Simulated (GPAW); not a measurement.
# SnS2 (Berndtite-2T) (P-3m1) in GPAW: convergence with basis set

Aim: find how far basis set must go before the results for SnS2 (Berndtite-2T) settle, at LDA. This setting moves, with any that are tied to it; all else stays.

All numbers are computed with GPAW 26.7.0; they aren't measurements. Logs are shortened: lines on timing, memory, paths and dates and some standing lists are left out, and cuts for length are marked. The log counts tension as positive stress, the text compression.

## 1. The structure

The structure is trigonal, space group P-3m1 (No. 164). Conventional cell: a = 3.639 Å, b = 3.639 Å, c = 5.868 Å, α = 90.00°, β = 90.00°, γ = 120.00°. Around Sn (site symmetry -3m) lie 6 S at 2.56 Å. S (site symmetry 3m) has 3 Sn at 2.56 Å as nearest neighbours.

## 2. With basis set lcao:sz(dzp)

Input file run.py:

```python
from ase.dft.bandgap import bandgap
from ase.io import read, write
from gpaw import GPAW

atoms = read('SnS2.xyz')

calc = GPAW(mode='lcao',
            h=0.16,
            basis='sz(dzp)',
            xc='LDA',
            kpts={'size': (6, 6, 4), 'gamma': True},
            occupations={'name': 'fermi-dirac', 'width': 0.05},
            convergence={'density': 1e-05, 'energy': 1e-05},
            maxiter=100,
            txt='gpaw.txt')
atoms.calc = calc
energy = atoms.get_potential_energy()
forces = atoms.get_forces()
calc.write('gs.gpw')
write('result.traj', atoms)
print(f'Energy: {energy:.6f} eV')
print('Forces (eV/A):')
print(forces.round(4))
print('Fermi level:', round(calc.get_fermi_level(), 4), 'eV')
print(f'Gap: {bandgap(calc)[0]:.4f} eV, direct: {bandgap(calc, direct=True)[0]:.4f} eV')
```

Input file SnS2.xyz:

```xyz
3
Lattice="3.6390000000 0.0000000000 0.0000000000 -1.8195000000 3.1514664444 0.0000000000 0.0000000000 0.0000000000 5.8680000000" Properties=species:S:1:pos:R:3 pbc="T T T"
Sn     0.0000000000      0.0000000000      0.0000000000
S      1.8195000002      1.0504888147      4.4010000000
S     -0.0000000002      2.1009776297      1.4670000000
```

Potentials or basis: the program's PAW data sets (release 1.2.1) made for this functional, lcao:sz(dzp).

Command:

```console
> OMP_NUM_THREADS=1 python run.py
```

gpaw.txt:

```text
__  _  _
 | _ |_)|_||  |
 |__||  | ||/\| - 26.7.0

Input parameters:
  mode=LCAO(),
  basis={'default': 'sz(dzp)'},
  convergence={'density': 1e-05, 'energy': 1e-05},
  h=0.16,
  kpts=MonkhorstPack(size=(6, 6, 4), gamma=True),
  maxiter=100,
  occupations=Occupations(name='fermi-dirac', width=0.05),
  xc=XC(name='LDA')

            S

         S

       Sn

Atoms  # Å, Bohr magnetons
|   | symbol |         x |        y |        z |    initial magnetic moments |
|---|--------|-----------|----------|----------|-----------------------------|
| 0 |     Sn |  0.000000 | 0.000000 | 0.000000 | ( 0.0000,  0.0000,  0.0000) |
| 1 |      S |  1.819500 | 1.050489 | 4.401000 | ( 0.0000,  0.0000,  0.0000) |
| 2 |      S | -0.000000 | 2.100978 | 1.467000 | ( 0.0000,  0.0000,  0.0000) |

Unit cell  # Å
| periodic |         x |        y |        z |  lengths |     angles |
|----------|-----------|----------|----------|----------|------------|
|      yes |  3.639000 | 0.000000 | 0.000000 | 3.639000 |  90.000000 |
|      yes | -1.819500 | 3.151466 | 0.000000 | 3.639000 |  90.000000 |
|      yes |  0.000000 | 0.000000 | 5.868000 | 5.868000 | 120.000000 |

Number of symmetries: 12
Symmetry operations  # r_c * U_cc + t_c -> r_c
|    | kind |            matrix            |
|----|------|------------------------------|
|  0 |  σ   |  1, 1, 0,  0,-1, 0,  0, 0, 1 |
|  1 |  S6  |  1, 1, 0, -1, 0, 0,  0, 0,-1 |
|  2 |  E   |  1, 0, 0,  0, 1, 0,  0, 0, 1 |
|  3 |  C2  |  1, 0, 0, -1,-1, 0,  0, 0,-1 |
|  4 |  C2  |  0, 1, 0,  1, 0, 0,  0, 0,-1 |
|  5 |  C3  |  0, 1, 0, -1,-1, 0,  0, 0, 1 |
|  6 |  S6  |  0,-1, 0,  1, 1, 0,  0, 0,-1 |
|  7 |  σ   |  0,-1, 0, -1, 0, 0,  0, 0, 1 |
|  8 |  σ   | -1, 0, 0,  1, 1, 0,  0, 0, 1 |
|  9 |  i   | -1, 0, 0,  0,-1, 0,  0, 0,-1 |
| 10 |  C3  | -1,-1, 0,  1, 0, 0,  0, 0, 1 |
| 11 |  C2  | -1,-1, 0,  0, 1, 0,  0, 0,-1 |

BZ-sampling:
  Number of BZ points: 144
  Number of IBZ points: 24

  Monkhorst-Pack size: [6, 6, 4]
  Monkhorst-Pack shift: [0.08333333333333333, 0.08333333333333333, 0.125]

K-points  # in reciprocal-cell coordinates
|     |                                coordinates |     weight |
|-----|--------------------------------------------|------------|
|   0 | (  0.00000000,   0.00000000,   0.00000000) | 0.00694444 |
|   1 | (  0.00000000,   0.00000000,   0.25000000) | 0.01388889 |
|   2 | (  0.00000000,   0.00000000,   0.50000000) | 0.00694444 |
|   3 | (  0.16666667,   0.00000000,  -0.25000000) | 0.04166667 |
|   4 | (  0.16666667,   0.00000000,   0.00000000) | 0.04166667 |
|   5 | (  0.16666667,   0.00000000,   0.25000000) | 0.04166667 |
|   6 | (  0.16666667,   0.00000000,   0.50000000) | 0.04166667 |
|   7 | (  0.33333333,  -0.16666667,   0.00000000) | 0.04166667 |
|   8 | (  0.33333333,  -0.16666667,   0.25000000) | 0.08333333 |
|   9 | (  0.33333333,  -0.16666667,   0.50000000) | 0.04166667 |
| ... |                                            |            |
|  23 | (  0.50000000,   0.50000000,   0.50000000) | 0.02083333 |

basis functions: 17
Spin-components: 1 (collinear spins)
Bands:           17
Projectors:      16
Spin-degeneracy: 2
Datatype:        <class 'complex'>

Parallelization:
  kpt:    1
  domain: 1
  band:   1

Density:
  Valence electrons: 26.0
  Components: 1
  Grid points: [20 20 36]
  Charge: 0.0  # |e|

Potential:
  Grid points: [20 20 36]

species:
  Sn:
    name:    Tin
[... 179 lines left out ...]
    compensation charges:
      type: gauss
      rc: 0.38  # [Å]
      lmax: 2
    cutoffs:
      filter: 2.23  # [Å]
      core: 2.35  # [Å]
    projectors
    | kind |    occ | energy [eV] | rcut [Å] |
    |------|--------|-------------|----------|
    |   5s |  2.000 |     -10.799 |    1.201 |
    |   5p |  2.000 |      -3.869 |    1.270 |
    |   4d | 10.000 |     -25.910 |    1.185 |
    |    s |        |      16.413 |    1.201 |
    |    p |        |      23.342 |    1.270 |
    |    d |        |       1.302 |    1.185 |

    LCAO basis set for Sn:
      Name: sz(dzp)
      File: <dir>
      Number of radial functions: 3
      Number of spherical harmonics: 9
        l=0, rc=7.1250 Bohr: 5s-sz confined orbital
        l=1, rc=9.5469 Bohr: 5p-sz confined orbital
        l=2, rc=4.0625 Bohr: 4d-sz confined orbital
      Number of RI-basis functions 0

  S:
    name:    Sulfur
    Z:       16.0
    valence: 6
    core:    10
    charge:  0.0  # [|e|]
    compensation charges:
      type: gauss
      rc: 0.24  # [Å]
      lmax: 2
    cutoffs:
      filter: 1.77  # [Å]
      core: 1.66  # [Å]
    projectors
    | kind |    occ | energy [eV] | rcut [Å] |
    |------|--------|-------------|----------|
    |   3s |  2.000 |     -17.278 |    0.974 |
    |   3p |  4.000 |      -7.106 |    0.979 |
    |    s |        |       9.933 |    0.974 |
    |    p |        |      20.105 |    0.979 |
    |    d |        |       0.000 |    0.900 |

    LCAO basis set for S:
      Name: sz(dzp)
      File: <dir>
      Number of radial functions: 2
      Number of spherical harmonics: 4
        l=0, rc=5.5156 Bohr: 3s-sz confined orbital
        l=1, rc=6.9375 Bohr: 3p-sz confined orbital
      Number of RI-basis functions 0

Reference energy: -189514.754698  # eV

eigensolver:
  <gpaw.new.lcao.eigensolver.LCAOEigensolver object>
density mixing:
  MSR1-Mixer
  Pratt-step length: 0.05
  Maximum mixing coefficient: 0.75
  Old densities: 10
  SVD Regularization: 0.005
  Good broyden scale: 1.0
  Trust region scale: 1.0
  Backstep threshold: 4.0
  History deletion threshold: 6.0
  Fourier metric: weight=20.0, sigma=0.015

occupation numbers:
  Fermi-Dirac:
    width: 0.0500  # eV

FastPoissonSolver using
    Stencil: 8*3+1=25 point O(h^6) finite-difference Laplacian
    FFT axes: [np.int64(0), np.int64(1), np.int64(2)]
    FST axes: []

xc functional:
  name: None
interpolation: tri-quintic # 5. degree polynomial

convergence criteria:
- Maximum integral of absolute [dens]ity change: 1e-05 electrons / valence electron
- Maximum [total energy] change in last 3 cyles: 1e-05 eV / valence electron
- Maximum integral of absolute [eigenst]ate change: 4e-08 eV^2 / valence electron
maximum number of iterations: 100

SCF iterations
|iter     | |      energy | eigst |  dens |
|---------|-|-------------|-------|-------|
|iter:   1| |  -12.445379 |      c|       |
|iter:   2| |  -12.296252 |      c| -1.24 |
|iter:   3| |  -11.704147 |      c| -1.28 |
|iter:   4| |  -11.691011 |      c| -2.05 |
|iter:   5| |  -11.688821 |      c| -2.43 |
|iter:   6| |  -11.688779 |      c| -3.33 |
|iter:   7| |  -11.688778c|      c| -4.22 |
|iter:   8| |  -11.688778c|      c| -4.96 |
|iter:   9| |  -11.688778c|      c| -6.14c|

Converged in 9 steps
Energy contributions relative to reference atoms: (reference = -189514.754698)

Energy contributions:
  Kinetic:          85.974121
  Coulomb:         -76.573484
  Zero:              0.023849
  External:          0.000000
  Xc:              -21.113263
  Entropy:          -0.000001
  Spinorbit:         0.000000
  ----------------------------
  Free energy:     -11.688779
  Extrapolated:    -11.688778

dipole moment: (-6.045259, -10.470695, -19.496332)  # |e|*Ang

Fermi level: 5.789
Eigenvalues  # (at kpt = [0.000, 0.000, 0.000])
| band index |      eig [eV] | occ [0-2] |
|------------|---------------|-----------|
|          0 |       -16.286 |     2.000 |
|        ... |               |           |
|          5 |        -9.758 |     2.000 |
|          6 |        -7.328 |     2.000 |
|          7 |        -0.530 |     2.000 |
|          8 |         3.980 |     2.000 |
|          9 |         3.980 |     2.000 |
|         10 |         4.476 |     2.000 |
|         11 |         4.477 |     2.000 |
|         12 |         5.278 |     2.000 |
|         13 |         6.268 |     0.000 |
|         14 |         8.721 |     0.000 |
|         15 |        10.247 |     0.000 |
|         16 |        10.247 |     0.000 |

Gap: 0.989 eV
Transition (v -> c):
  (s=0, k=0, n=12, [0.00, 0.00, 0.00]) -> (s=0, k=0, n=13, [0.00, 0.00, 0.00])
No difference between direct/indirect transitions

Forces  # eV/Ang
|        x |       y |        z |
|----------|---------|----------|
|  0.00000 | 0.00000 |  0.00000 |  # Sn   0
| -0.00000 | 0.00000 | -1.43225 |  # S    1
|  0.00000 | 0.00000 |  1.43225 |  # S    2

# Writing to gs.gpw (mode='')
```

It took 16 s on 1 thread of Arm Neoverse V1, shared host; peak memory 0.2 GiB.

What came out:

```yaml
Free_energy: -11.6888 eV
Largest_force: 1.432 eV/Å
Band_gap_on_the_k_mesh: 0.99 eV, direct
```

## 3. With basis set lcao:szp(dzp)

run.py, as its differences from that of step 2:

```diff
@@ -8,3 +8,3 @@
             h=0.16,
-            basis='sz(dzp)',
+            basis='szp(dzp)',
             xc='LDA',
```

SnS2.xyz is that of step 2.

Potentials or basis: the program's PAW data sets (release 1.2.1) made for this functional, lcao:szp(dzp).

Command:

```console
> OMP_NUM_THREADS=1 python run.py
```

Run time: 57 s. Hardware: 1 thread of Arm Neoverse V1, shared host; peak memory 0.21 GiB.

What came out:

```yaml
Free_energy: -13.7070 eV
Largest_force: 0.593 eV/Å
Band_gap_on_the_k_mesh: 1.29 eV, indirect (least direct gap 1.58 eV)
```

## 4. With basis set lcao:dz(dzp)

run.py, as its differences from that of step 3:

```diff
@@ -8,3 +8,3 @@
             h=0.16,
-            basis='szp(dzp)',
+            basis='dz(dzp)',
             xc='LDA',
```

SnS2.xyz is that of step 3.

Potentials or basis: the program's PAW data sets (release 1.2.1) made for this functional, lcao:dz(dzp).

Command:

```console
> OMP_NUM_THREADS=1 python run.py
```

Wall time 23 s (1 thread of Arm Neoverse V1, shared host); peak memory 0.2 GiB.

What came out:

```
Free energy            : -13.0805 eV
Largest force          : 0.695 eV/Å
Band gap on the k mesh : 1.26 eV, direct
```

## 5. With basis set lcao:dzp

run.py, as its differences from that of step 4:

```diff
@@ -8,3 +8,3 @@
             h=0.16,
-            basis='dz(dzp)',
+            basis='dzp',
             xc='LDA',
```

SnS2.xyz is that of step 4.

Potentials or basis: the program's PAW data sets (release 1.2.1) made for this functional, lcao:dzp.

Command:

```console
> OMP_NUM_THREADS=1 python run.py
```

Wall time 68 s (1 thread of Arm Neoverse V1, shared host); peak memory 0.22 GiB.

Results (log left out):

* Free energy: -14.4226 eV
* Largest force: 0.274 eV/Å
* Band gap on the k mesh: 1.25 eV, indirect (least direct gap 1.65 eV)

## 6. With basis set fd

run.py, as its differences from that of step 5:

```diff
@@ -6,5 +6,4 @@
 
-calc = GPAW(mode='lcao',
+calc = GPAW(mode='fd',
             h=0.16,
-            basis='dzp',
             xc='LDA',
@@ -12,2 +11,3 @@
             occupations={'name': 'fermi-dirac', 'width': 0.05},
+            nbands=24,
             convergence={'density': 1e-05, 'energy': 1e-05},
```

SnS2.xyz is that of step 5.

Potentials or basis: the program's PAW data sets (release 1.2.1) made for this functional, fd.

Command:

```console
> OMP_NUM_THREADS=1 python run.py
```

Run time: 79 s. Hardware: 1 thread of Arm Neoverse V1, shared host; peak memory 0.38 GiB.

The run converged. Its results:

```
Free energy            : -15.2851 eV
Largest force          : 0.040 eV/Å
Band gap on the k mesh : 1.29 eV, indirect (least direct gap 1.73 eV)
```

## 7. With basis set pw

run.py, as its differences from that of step 6:

```diff
@@ -2,3 +2,4 @@
 from ase.io import read, write
-from gpaw import GPAW
+from ase.units import GPa
+from gpaw import GPAW, PW
 
@@ -6,4 +7,3 @@
 
-calc = GPAW(mode='fd',
-            h=0.16,
+calc = GPAW(mode=PW(600),
             xc='LDA',
@@ -18,2 +18,3 @@
 forces = atoms.get_forces()
+stress = atoms.get_stress()
 calc.write('gs.gpw')
@@ -23,2 +24,3 @@
 print(forces.round(4))
+print('Stress (GPa):', (stress / GPa).round(3))
 print('Fermi level:', round(calc.get_fermi_level(), 4), 'eV')
```

SnS2.xyz is that of step 6.

Potentials or basis: the program's PAW data sets (release 1.2.1) made for this functional, pw.

Command:

```console
> OMP_NUM_THREADS=1 python run.py
```

Wall time 26 s (1 thread of Arm Neoverse V1, shared host); peak memory 0.17 GiB.

Results (log left out):

- Free energy: -15.3019 eV
- Pressure: -1.0 GPa
- Largest force: 0.041 eV/Å
- Band gap on the k mesh: 1.29 eV, indirect (least direct gap 1.73 eV)

## 8. Summary

| basis set | energy less the tightest run, at zero smearing (meV/atom) | largest force (eV/Å) | gap on the mesh (eV) | SCF cycles | CPU time (s) | peak memory (GiB) |
| --- | --- | --- | --- | --- | --- | --- |
| lcao:sz(dzp) | 1204.38 | 1.432 | 0.989 | 9 | 16 | 0.2 |
| lcao:szp(dzp) | 531.63 | 0.593 | 1.285 | 9 | 57 | 0.21 |
| lcao:dz(dzp) | 740.48 | 0.695 | 1.261 | 9 | 23 | 0.2 |
| lcao:dzp | 293.09 | 0.274 | 1.252 | 9 | 68 | 0.22 |
| fd | 5.61 | 0.040 | 1.290 | 12 | 79 | 0.38 |
| pw | 0.00 | 0.041 | 1.290 | 10 | 26 | 0.17 |

Against the tightest run, the largest force stays within 0.005 eV/Å from fd on; the gap on the mesh stays within 0.01 eV from fd on. Not settled before the last step: the energy (to 1 meV/atom). The tightest run that finished is the yardstick and may itself not be fully converged.

Caveats: spin-orbit coupling is left out, which moves the levels of the heavy elements.
